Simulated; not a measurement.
## Relaxation of Ga$_{18}$TeN$_{17}$

Theory: DFT LDA, scalar-relativistic, plane waves, PAW. Settings: 420 eV cutoff, 2×2×2 k-mesh, shifted by half a step, Gaussian smearing of 0.01 eV, no spin polarisation.

What was changed: Te on a N site (Wyckoff letter b), charge +1, atoms relaxed at the host's cell.

In a supercell of 36 atoms the defect feels its periodic images.

Spin polarisation was left out.

Command:

```bash
dft run input.yaml --threads 4 --pin off --max-ram 8192MiB --backend cpu --events-out ev --progress --plain --runs-dir out
```

Input:

```yaml
crystal:
  lattice:
    - [4.7276984762, -2.7295379879, 5.1384824027]
    - [0.0, 5.4590759758, 5.1384824027]
    - [-4.7276984762, -2.7295379879, 5.1384824027]
  atoms:
    - { symbol: Ga, position: [0.5722248483, 0.2382234118, 0.5769223799] }
    - { symbol: Ga, position: [0.2812168079, 0.6094349165, 0.6128748305] }
    - { symbol: Ga, position: [0.9425359292, 0.2791212796, 0.2818519758] }
    - { symbol: Ga, position: [0.2812110827, 0.2791251815, 0.9431792353] }
    - { symbol: Ga, position: [0.6122325936, 0.6094269006, 0.2818571] }
    - { symbol: Ga, position: [0.9425440471, 0.9481045539, 0.6128767343] }
    - { symbol: Ga, position: [0.2783932018, 0.945279058, 0.279039032] }
    - { symbol: Ga, position: [0.9437910156, 0.6106834723, 0.9444345267] }
    - { symbol: Ga, position: [0.6122329632, 0.9481028839, 0.9431858597] }
    - { symbol: Ga, position: [0.5175054607, 0.592761797, 0.926501642] }
    - { symbol: Ga, position: [0.2220747313, 0.8889661834, 0.8921139031] }
    - { symbol: Ga, position: [0.9277866256, 0.5904045484, 0.515417738] }
    - { symbol: Ga, position: [0.2220699812, 0.5583722814, 0.2227128524] }
    - { symbol: Ga, position: [0.5530341822, 0.8764514079, 0.5536798994] }
    - { symbol: Ga, position: [0.9192497376, 0.1849101201, 0.9299996294] }
    - { symbol: Ga, position: [0.2095568293, 0.2199269504, 0.5536751427] }
    - { symbol: Ga, position: [0.8914759405, 0.8889629805, 0.2227175251] }
    - { symbol: Ga, position: [0.5530364504, 0.219929377, 0.2101955634] }
    - { symbol: Te, position: [0.7296363795, 0.397087216, 0.7276306402] }
    - { symbol: "N", position: [0.395253558, 0.7409277901, 0.737753551] }
    - { symbol: "N", position: [0.0740351095, 0.4039922511, 0.395885149] }
    - { symbol: "N", position: [0.3952478541, 0.4039986466, 0.0746718144] }
    - { symbol: "N", position: [0.7370989996, 0.7409309954, 0.3958892412] }
    - { symbol: "N", position: [0.0740275398, 0.0621498782, 0.7377577115] }
    - { symbol: "N", position: [0.4050017573, 0.0718925186, 0.4056415172] }
    - { symbol: "N", position: [0.0694269965, 0.7363267633, 0.0700654123] }
    - { symbol: "N", position: [0.7371134605, 0.0621457275, 0.0746717628] }
    - { symbol: "N", position: [0.3314480919, 0.3446891031, 0.6784353436] }
    - { symbol: "N", position: [0.0219807182, 0.6888692027, 0.6827061237] }
    - { symbol: "N", position: [0.6777962719, 0.3446855564, 0.332088978] }
    - { symbol: "N", position: [0.0219733652, 0.3489471577, 0.022616363] }
    - { symbol: "N", position: [0.3494396546, 0.6814542294, 0.3500779742] }
    - { symbol: "N", position: [0.6777996564, -0.0016570169, 0.6784422886] }
    - { symbol: "N", position: [0.014566115, 0.0163272797, 0.3500791358] }
    - { symbol: "N", position: [0.6820580655, 0.6888681385, 0.0226203126] }
    - { symbol: "N", position: [0.3494360886, 0.016329806, 0.0152113509] }
  host:
    lattice:
      - [3.1517989841, 0.0, 0.0]
      - [-1.5758994921, 2.7295379879, 0.0]
      - [0.0, 0.0, 5.1384824027]
    atoms:
      - { symbol: Ga, position: [0.6666666667, 0.3333333333, 0.4992976319] }
      - { symbol: Ga, position: [0.3333333333, 0.6666666667, 0.9992976319] }
      - { symbol: "N", position: [0.6666666667, 0.3333333333, 0.8757023681] }
      - { symbol: "N", position: [0.3333333333, 0.6666666667, 0.3757023681] }
total_charge: 1
basis:
  ecutwfc: 420
  xc_grid: 2
kpoints:
  mp_grid: { grid: [2, 2, 2], shift: [0.5, 0.5, 0.5] }
hamiltonian:
  xc: lda
scf:
  occupations: { method: gaussian, width: 0.01 }
output:
  forces: true
  stress: false
  eigenvalues: true
  charged_corrections:
    defect_position: [0.73634523, 0.4030119, 0.73634523]
    epsilon: [[9.6936, 0.0, 0.0], [0.0, 9.6936, 0.0], [0.0, 0.0, 10.6831]]
  write_density: true
  write_potential: true
  elf: true
  volumetric_format: npy
relax:
  adjacent_minimum: "off"
  f_tol: 0.025
  max_steps: 45
```

F is the free energy.

Steps:

```
step F − F(1) (eV) largest force component (eV/Å)
   1         0.0000                           1.089
   2        -0.0983                           0.602
   3        -0.1224                           0.040
   4        -0.1230                           0.012
```

Relaxed structure:

```cif
data_structure
_symmetry_space_group_name_H-M 'P 1'
_symmetry_Int_Tables_number 1
_cell_length_a 7.4970
_cell_length_b 7.4970
_cell_length_c 7.4970
_cell_angle_alpha 78.190
_cell_angle_beta 78.190
_cell_angle_gamma 78.190
_cell_volume 397.86
loop_
_atom_site_label
_atom_site_type_symbol
_atom_site_fract_x
_atom_site_fract_y
_atom_site_fract_z
_atom_site_occupancy
Ga1 Ga 0.57083 0.23779 0.57170 1
Ga2 Ga 0.28134 0.60874 0.61363 1
Ga3 Ga 0.94178 0.27976 0.28216 1
Ga4 Ga 0.28132 0.27977 0.94261 1
Ga5 Ga 0.61281 0.60873 0.28216 1
Ga6 Ga 0.94178 0.94829 0.61364 1
Ga7 Ga 0.27857 0.94553 0.27940 1
Ga8 Ga 0.94428 0.61124 0.94510 1
Ga9 Ga 0.61279 0.94828 0.94261 1
Ga10 Ga 0.52349 0.58876 0.92262 1
Ga11 Ga 0.22255 0.88953 0.89088 1
Ga12 Ga 0.92183 0.58875 0.52429 1
Ga13 Ga 0.22257 0.55703 0.22337 1
Ga14 Ga 0.55344 0.87494 0.55426 1
Ga15 Ga 0.92174 0.19046 0.92266 1
Ga16 Ga 0.20798 0.22040 0.55428 1
Ga17 Ga 0.89007 0.88951 0.22339 1
Ga18 Ga 0.55342 0.22040 0.20884 1
Te1 Te 0.72714 0.39411 0.72795 1
N1 N 0.39557 0.73990 0.73942 1
N2 N 0.07295 0.40554 0.39639 1
N3 N 0.39558 0.40555 0.07376 1
N4 N 0.73860 0.73989 0.39641 1
N5 N 0.07291 0.06255 0.73944 1
N6 N 0.40526 0.07222 0.40610 1
N7 N 0.07058 0.73754 0.07140 1
N8 N 0.73857 0.06253 0.07378 1
N9 N 0.33062 0.34446 0.67833 1
N10 N 0.02216 0.68911 0.68309 1
N11 N 0.67749 0.34445 0.33148 1
N12 N 0.02214 0.34924 0.02299 1
N13 N 0.34935 0.68184 0.35017 1
N14 N 0.67750 0.99758 0.67833 1
N15 N 0.01488 0.01631 0.35018 1
N16 N 0.68227 0.68911 0.02298 1
N17 N 0.34934 0.01631 0.01571 1
```

The run converged. Time: 3.8 min on 4 threads of AMD EPYC (Zen 3), on a shared host, peak memory 1.7 GiB.